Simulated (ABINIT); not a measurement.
TiGa:

```
Ga Ti
1.0
     2.79596    0.00000    0.00000
     0.00000    2.79596    0.00000
     0.00000    0.00000    3.95289
Ga Ti
1 1
Direct
  0.00000 0.00000 0.00000
  0.50000 0.50000 0.50000
```

The cell comes from a database or a generator and needn't be the stable form of this composition.

* Program: ABINIT 10.8.3 (patched build)
* Task: single point
* Functional: PBE
* Potentials or basis: JTH PAW PBE v2.0
* Cutoff: 463 eV
* k mesh: 9 × 9 × 7
* Occupations: fermi-dirac, width 0.05 eV
* Spin: no spin polarisation

On this cell: pressure 2.3 GPa; largest force under 0.003 eV/Å; band gap on the k mesh none (metal or under the smearing width).

The same run follows on a disturbed copy (atoms moved at random, drawn with an rms of 0.05 Å):

```
Ga Ti
1.0
     2.79596    0.00000    0.00000
     0.00000    2.79596    0.00000
     0.00000    0.00000    3.95289
Ga Ti
1 1
Direct
  0.99424 0.00648 0.99819
  0.50032 0.51625 0.50440
```

**Question.** What does the disturbed cell give?

**Answer.** The energy (extrapolated to zero smearing) moves by +2.1 meV/atom; pressure 2.4 GPa; largest force 0.223 eV/Å; band gap on the k mesh none (metal or under the smearing width).

Forces on the atoms (eV/Å):
```
Ga   0.070  0.112  0.180
Ti  -0.070 -0.112 -0.180
```

Stress tensor (GPa, compression positive):
```
2.38 0.01 0.04
0.01 2.39 0.06
0.04 0.06 2.48
```

Cost: of two timed runs behind this (PBE single point; inputs of 2 atoms), the shorter needed 19 s of wall time and the longer 92 s, on one thread of Arm Neoverse V2. Launch command: `abinit run.abi > log 2>&1`. The hosts were shared with other jobs.
